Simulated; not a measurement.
# Sb2Au (Fm-3m): equation of state

How stiff is Sb2Au in PBE, and what volume does it want? The cell is scaled to several volumes.

Everything below comes from runs of the program. Logs are shortened: lines on timing, memory, paths and dates and some standing lists are left out, and cuts for length are marked.

## 1. The structure

Symmetry: Fm-3m, No. 225, cubic system. Conventional cell: a = 6.656 Å, b = 6.656 Å, c = 6.656 Å, α = 90.00°, β = 90.00°, γ = 90.00°. Au (site symmetry m-3m) is surrounded by 8 Sb at 2.88 Å. Sb (site symmetry -43m) is surrounded by 4 Au at 2.88 Å.

## 2. Single point, PBE, 23.10 Å³/atom (volume scaled by 0.94)

input.yaml

```yaml
crystal:
  lattice:
    - [0.0, 3.2600625698, 3.2600625698]
    - [3.2600625698, 0.0, 3.2600625698]
    - [3.2600625698, 3.2600625698, 0.0]
  atoms:
    - { symbol: Au, position: [0.0, 0.0, 0.0] }
    - { symbol: Sb, position: [0.75, 0.75, 0.75] }
    - { symbol: Sb, position: [0.25, 0.25, 0.25] }
hamiltonian:
  xc: pbe
  pseudopotentials: { kind: paw }
kpoints:
  mp_grid: { grid: [7, 7, 7] }
scf:
  occupations: { method: fermi_dirac, width: 0.05 }
output:
  forces: true
  stress: true
  eigenvalues: true
```

Potentials or basis: built-in PAW.

Command:

```sh
$ dft run input.yaml --threads 2 --pin off --max-ram 5120MiB --backend cpu --events-out ev --progress --plain --runs-dir out
```

Log:

```text
Warning: RAYON_NUM_THREADS=2 ignored (pool sized by the plan → 2); use --threads N
Engine: dft, aarch64-unknown-linux-gnu
Pseudopotentials: kind: paw
Pseudopotential: Au, paw, valence charge 19, recommended cutoff 420 eV (normal), Au.paw
Pseudopotential: Sb, paw, valence charge 15, recommended cutoff 420 eV (normal), Sb.paw
Functional definition: PBE
  parameter kappa = 0.804
  parameter beta = 0.06672455060314922
  exchange = pbe_x(kappa = kappa, mu = beta*pi^2/3)
  correlation = pbe_c(beta = beta)
Crystal: 3 atoms, lattice volume = 69.296 Å³
Basis set: ecut = 420 eV, 1363 PW (Γ), exchange–correlation on 64×64×64 points (8 copies of the dense FFT grid, shifted against one another)
Bands: 30, of which v1, the nominal top of the filled ones, is band 25 counted from 1 (24 counted from 0)
Symmetry: 48 space group operations
Space group: Fm-3m (ITA 225), of the structure as read, at distance tolerance 4.1e-5 Å
k-points: 20 of 343
Non-local potential: Au, projectors of the file, l = 0: 3, l = 1: 2, l = 2: 2, l = 3: 1
Non-local potential: Sb, projectors of the file, l = 0: 2, l = 1: 2, l = 2: 2, l = 3: 2
PAW form: soft (Blöchl's): semilocal exchange-correlation on the pseudo side does not see the compensation charge
PAW one-centre angular grid: Au, 590 points (default); XC on 64 Gauss nodes
PAW one-centre angular grid: Sb, 590 points (default); XC on 64 Gauss nodes
Initial density: superposition of atomic densities (neutral atoms: chi_scale 0, normalization atom), corrected by the library's trained network
Initial wavefunctions: pseudopotential atomic-orbital guess
Functional: x = pbe(κ = 0.804, μ = 0.2195149727645171), c = pbe(β = 0.06672455060314922)
SCF iter   1: F=—  HF=-26117.560272 eV  |F-HF|=—  |Δ(HF+E_count)|=         —  Δρ=3.28e-3  dr2=1.09e-2  ethr=1.77e-3  ⟨swp⟩=7.0  Hψ=2648  notcnv=0
preconditioner: auto → LDOS  [metal: Δε(μ)=0.047 eV  Ē_g=9.337 eV  σ=0.050 eV  W_gap=0.23  n_scr=14 (ndim 8)  ℏωp=20.4 eV  f_vac=0.032  D(μ)=1.73/eV (n_scr^D=14)  β→1.0]
SCF iter   2: F=—  HF=-26117.558709 eV  |F-HF|=—  |Δ(HF+E_count)|=   1.56e-3  Δρ=1.16e-3  dr2=4.82e-4  ethr=2.22e-5  ⟨swp⟩=3.0  Hψ=1272  notcnv=0  defer=7
SCF iter   3: F=—  HF=-26117.558730 eV  |F-HF|=—  |Δ(HF+E_count)|=   2.04e-5  Δρ=5.05e-4  dr2=1.77e-4  ethr=9.84e-7  ⟨swp⟩=2.0  Hψ=1083  notcnv=0  defer=7
SCF iter   4: F=—  HF=-26117.558666 eV  |F-HF|=—  |Δ(HF+E_count)|=   6.39e-5  Δρ=1.50e-4  dr2=1.94e-5  ethr=3.61e-7  ⟨swp⟩=3.0  Hψ=1125  notcnv=0  defer=7
SCF iter   5: F=—  HF=-26117.558672 eV  |F-HF|=—  |Δ(HF+E_count)|=   6.02e-6  Δρ=3.25e-5  dr2=7.65e-7  ethr=3.95e-8  ⟨swp⟩=2.0  Hψ=1002  notcnv=0  defer=7
SCF iter   6: F=-26117.558672 eV  HF=-26117.558672 eV  |F-HF|=4.05e-9  |Δ(HF+E_count)|=   2.02e-7  Δρ=2.96e-6  dr2=6.64e-9  ethr=2.04e-10  ⟨swp⟩=7.0  Hψ=2733  notcnv=0
SCF 1 converged in 6 iterations: F = -26117.558672 eV  dr2 = 6.64e-9
SCF converged after 6 iterations
Free energy (F): -26117.558672 eV
Harris-Foulkes:  -26117.558672 eV  (|F-HF|=4.05e-9)
Internal energy: -26117.545202 eV  (E = F + TS)
E sigma→0 (E₀):  -26117.551937 eV
Entropy (-TS):   -0.013470 eV (-4.490 meV/atom)
Fermi energy:    15.051071 eV
--- Per-component energies (eV) ---
  E_band       = -553.510575
  E_kinetic    = 1025.536047
  E_local      = -5280.524103  (includes V_loc(G=0)·N_el)
  E_nonlocal   = 795.994450
  E_hartree    = 2362.356897
  E_xc         = -509.186586
  E_vxc        = -473.407521  (∫ρ·V_xc dr)
  E_paw        = -18854.770009  (= ΣΔE_a)
  E_vpaw       = -1345.819151  (= ΣTr[D̂ρ^β])
  E_aug_tail   = 0.001416  (compensation charges beyond the density's cutoff)
  E_ewald      = -5656.953315
  E_smearing   = -0.013470  (= −TS)
  E_closure    = 0.000000  (closes the sum)
  Σ components = -26117.558672   (vs F -26117.558672, Δ=0.00e0)
--- Forces (eV/Å), atoms counted from 1 ---
  atom   1  Au    -0.00000000     0.00000000    -0.00000000
  atom   2  Sb    -0.00000000     0.00000000    -0.00000000
  atom   3  Sb    -0.00000000     0.00000000    -0.00000000
  max |Σ_I F_I| component: 1.85e-17 eV/Å
--- Stress (GPa, compression-positive) ---
       17.451650       0.000000      -0.000000
        0.000000      17.451650       0.000000
       -0.000000       0.000000      17.451650
  P = ⅓ Tr σ = 17.4516 GPa (174.516 kbar)
--- Band table (eV; the first three rows and the last of 20) ---
  k-point 0: bands = ["-92.1683", "-43.6109", "-43.6109", "-43.6109", "-14.8486", "-14.8486", "-14.7996", "-14.7996", "-14.7996", "-14.7425", "-14.7425", "-14.7425", "-14.6893", "-14.6893", "1.3367", "7.7979", "7.7979", "7.7979", "8.2920", "9.2004", "9.2004", "14.6810", "14.6810", "14.6810", "15.4619", "15.4619", "15.4619", "16.8593", "17.3955", "17.3955"]
  k-point 1: bands = ["-92.1683", "-43.6110", "-43.6110", "-43.6110", "-14.8407", "-14.8407", "-14.7978", "-14.7967", "-14.7967", "-14.7452", "-14.7452", "-14.7447", "-14.6973", "-14.6973", "1.5545", "6.7195", "7.8824", "7.8824", "9.1697", "9.1697", "9.3970", "12.8669", "14.0368", "14.0368", "15.2057", "15.5502", "15.5502", "17.1533", "17.9231", "17.9231"]
  k-point 2: bands = ["-92.1683", "-43.6111", "-43.6110", "-43.6110", "-14.8187", "-14.8187", "-14.7914", "-14.7885", "-14.7885", "-14.7528", "-14.7528", "-14.7520", "-14.7196", "-14.7196", "2.1809", "5.5582", "8.0681", "8.0681", "9.1470", "9.1470", "9.8030", "11.7685", "13.0934", "13.0934", "14.4238", "15.3609", "15.3609", "17.8495", "19.2651", "19.2651"]
  k-point 19: bands = ["-92.1683", "-43.6111", "-43.6111", "-43.6110", "-14.8136", "-14.8080", "-14.7922", "-14.7835", "-14.7710", "-14.7681", "-14.7584", "-14.7518", "-14.7313", "-14.7240", "4.2965", "4.3000", "7.3481", "8.1050", "8.7845", "9.0814", "9.2058", "9.5155", "10.7402", "13.5515", "15.0797", "17.1093", "18.0430", "18.9848", "19.3075", "22.5371"]
```

It took 1.2 s on 2 threads of Arm Neoverse V2, shared host; peak memory 0.35 GiB.

Results:

| Property | Result |
| --- | --- |
| Free energy | -26117.5587 eV |
| Pressure | 17.5 GPa |
| Band gap on the k mesh | none (metal or under the smearing width) |

## 3. Single point, PBE, 23.59 Å³/atom (volume scaled by 0.96)

input.yaml: that of step 2 with these lines changed.

```diff
@@ -2,5 +2,5 @@
   lattice:
-    - [0.0, 3.2600625698, 3.2600625698]
-    - [3.2600625698, 0.0, 3.2600625698]
-    - [3.2600625698, 3.2600625698, 0.0]
+    - [0.0, 3.2830215133, 3.2830215133]
+    - [3.2830215133, 0.0, 3.2830215133]
+    - [3.2830215133, 3.2830215133, 0.0]
   atoms:
```

Potentials or basis: built-in PAW.

Command:

```sh
$ dft run input.yaml --threads 2 --pin off --max-ram 5120MiB --backend cpu --events-out ev --progress --plain --runs-dir out
```

Wall time 1.3 s (2 threads of Arm Neoverse V2, shared host); peak memory 0.35 GiB.

The run converged. Its results:

```
Free energy            : -26117.7051 eV
Pressure               : 14.4 GPa
Band gap on the k mesh : none (metal or under the smearing width)
```

## 4. Single point, PBE, 24.08 Å³/atom (volume scaled by 0.98)

input.yaml: that of step 3 with these lines changed.

```diff
@@ -2,5 +2,5 @@
   lattice:
-    - [0.0, 3.2830215133, 3.2830215133]
-    - [3.2830215133, 0.0, 3.2830215133]
-    - [3.2830215133, 3.2830215133, 0.0]
+    - [0.0, 3.3056637565, 3.3056637565]
+    - [3.3056637565, 0.0, 3.3056637565]
+    - [3.3056637565, 3.3056637565, 0.0]
   atoms:
@@ -20 +20,5 @@
   eigenvalues: true
+  write_density: true
+  write_potential: true
+  elf: true
+  volumetric_format: npy
```

Command:

```sh
$ dft run input.yaml --threads 2 --pin off --max-ram 5120MiB --backend cpu --events-out ev --progress --plain --runs-dir out
```

Run time: 1.7 s. Hardware: 2 threads of Arm Neoverse V2, shared host; peak memory 0.36 GiB.

Results (log left out):

```
Free energy            : -26117.8252 eV
Pressure               : 11.7 GPa
Band gap on the k mesh : none (metal or under the smearing width)
```

## 5. Single point, PBE, 24.57 Å³/atom

input.yaml: that of step 4 with these lines changed.

```diff
@@ -2,5 +2,5 @@
   lattice:
-    - [0.0, 3.3056637565, 3.3056637565]
-    - [3.3056637565, 0.0, 3.3056637565]
-    - [3.3056637565, 3.3056637565, 0.0]
+    - [0.0, 3.328, 3.328]
+    - [3.328, 0.0, 3.328]
+    - [3.328, 3.328, 0.0]
   atoms:
@@ -20,5 +20 @@
   eigenvalues: true
-  write_density: true
-  write_potential: true
-  elf: true
-  volumetric_format: npy
```

Command:

```sh
$ dft run input.yaml --threads 2 --pin off --max-ram 5120MiB --backend cpu --events-out ev --progress --plain --runs-dir out
```

It took 1.3 s on 2 threads of Arm Neoverse V2, shared host; peak memory 0.35 GiB.

It converged, with:

* Free energy: -26117.9215 eV
* Pressure: 9.3 GPa
* Band gap on the k mesh: none (metal or under the smearing width)

## 6. Single point, PBE, 25.06 Å³/atom (volume scaled by 1.02)

input.yaml: that of step 5 with these lines changed.

```diff
@@ -2,5 +2,5 @@
   lattice:
-    - [0.0, 3.328, 3.328]
-    - [3.328, 0.0, 3.328]
-    - [3.328, 3.328, 0.0]
+    - [0.0, 3.3500403774, 3.3500403774]
+    - [3.3500403774, 0.0, 3.3500403774]
+    - [3.3500403774, 3.3500403774, 0.0]
   atoms:
```

Potentials or basis: built-in PAW.

Command:

```sh
$ dft run input.yaml --threads 2 --pin off --max-ram 5120MiB --backend cpu --events-out ev --progress --plain --runs-dir out
```

It took 1.3 s on 2 threads of Arm Neoverse V2, shared host; peak memory 0.35 GiB.

It converged, with:

- Free energy: -26117.9967 eV
- Pressure: 7.1 GPa
- Band gap on the k mesh: none (metal or under the smearing width)

## 7. Single point, PBE, 25.56 Å³/atom (volume scaled by 1.04)

input.yaml: that of step 6 with these lines changed.

```diff
@@ -2,5 +2,5 @@
   lattice:
-    - [0.0, 3.3500403774, 3.3500403774]
-    - [3.3500403774, 0.0, 3.3500403774]
-    - [3.3500403774, 3.3500403774, 0.0]
+    - [0.0, 3.3717944959, 3.3717944959]
+    - [3.3717944959, 0.0, 3.3717944959]
+    - [3.3717944959, 3.3717944959, 0.0]
   atoms:
```

Command:

```sh
$ dft run input.yaml --threads 2 --pin off --max-ram 5120MiB --backend cpu --events-out ev --progress --plain --runs-dir out
```

It took 1.3 s on 2 threads of Arm Neoverse V2, shared host; peak memory 0.36 GiB.

It converged, with:

| Item | Value |
| --- | --- |
| Free energy | -26118.0528 eV |
| Pressure | 5.1 GPa |
| Band gap on the k mesh | none (metal or under the smearing width) |

## 8. Single point, PBE, 26.05 Å³/atom (volume scaled by 1.06)

input.yaml: that of step 7 with these lines changed.

```diff
@@ -2,5 +2,5 @@
   lattice:
-    - [0.0, 3.3717944959, 3.3717944959]
-    - [3.3717944959, 0.0, 3.3717944959]
-    - [3.3717944959, 3.3717944959, 0.0]
+    - [0.0, 3.393271473, 3.393271473]
+    - [3.393271473, 0.0, 3.393271473]
+    - [3.393271473, 3.393271473, 0.0]
   atoms:
```

Command:

```sh
$ dft run input.yaml --threads 2 --pin off --max-ram 5120MiB --backend cpu --events-out ev --progress --plain --runs-dir out
```

Wall time 1.4 s (2 threads of Arm Neoverse V2, shared host); peak memory 0.37 GiB.

It converged, with:

```yaml
Free_energy: -26118.0918 eV
Pressure: 3.4 GPa
Band_gap_on_the_k_mesh: none (metal or under the smearing width)
```

## 9. Equation of state, PBE

Potentials or basis: built-in PAW.

This step only gathers the single runs of the series.

What came out:

| Quantity | Value |
| --- | --- |
| Equilibrium volume | 27.16 Å³/atom (rough: see the caveat) |
| Bulk modulus | 73 GPa (rough) |

Energy against volume, from the lowest point:
```
volume (Å³/atom)  energy (meV/atom)
          23.099             177.70
          23.590             128.89
          24.082              88.86
          24.573              56.74
          25.064              31.69
          25.556              13.00
          26.047               0.00
```

Caveat: the minimum lies near or beyond the end of the volumes run. Spin-orbit coupling is left out, which matters for the levels of Au, Sb.
